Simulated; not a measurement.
This input for YNi2B2C was spoiled on purpose:

```yaml
crystal:
  lattice:
    - [-1.7602490571, 1.7602490571, 5.1965452581]
    - [1.7602490571, -1.7602490571, 5.1965452581]
    - [1.7602490571, 1.7602490571, -5.1965452581]
  atoms:
    - { symbol: B, position: [0.1437487575, 0.1437487575, 0.0], spin: 2.0 }
    - { symbol: B, position: [0.8562512425, 0.8562512425, 0.0] }
    - { symbol: C, position: [0.0, 0.0, 0.0] }
    - { symbol: Ni, position: [0.75, 0.25, 0.5], spin: 0.8 }
    - { symbol: Ni, position: [0.25, 0.75, 0.5], spin: 0.8 }
    - { symbol: "Y", position: [0.5, 0.5, 0.0] }
basis:
  ecutwfc: 500
  ecutrho_ratio: 4
kpoints:
  mp_grid: { grid: [12, 12, 12] }
hamiltonian:
  xc: r2scan
scf:
  occupations: { method: gaussian, width: 0.05 }
  max_iter: 75
output:
  forces: true
  stress: true
```

Launched as:
```sh
dft run input.yaml --threads 4 --pin off --max-ram 7168MiB --backend cpu --events-out ev --progress --plain --runs-dir out
```

Q: What is wrong with it?

A: A moment without spin polarisation. Against the sound input: magnetization: {"spin_polarized": true} → null; crystal.atoms[0].spin: 2.0 (the cap on iterations is only a precaution).

What the program printed:

```
Error: inconsistent input (magnetization.spin_polarized): false but per-atom `spin:`, `per_species`, `initial_magnetization`, `magnetic_field`, or `spin_locking` is set
```

The input was refused before any iteration. It ran for 0.03 s on 4 threads of Arm Neoverse V1 (shared host), peak memory 0.029 GiB. The run before the change (r²SCAN, 500 eV, 12×12×12 mesh) gave:

| run | P (GPa) | gap on the mesh (eV) | cell moment (μB) | largest force component (eV/Å) |
| --- | --- | --- | --- | --- |
| sound | 0.0 | metal | 0.00 | 0.008 |

The chain of runs began from a structure of the Materials Project database, expanded in volume; all values here are this work's own. Such entries can be computed or ordered models and not known phases.

Of that run: The starting moments died out; a magnetic state reached from other starts isn't excluded.
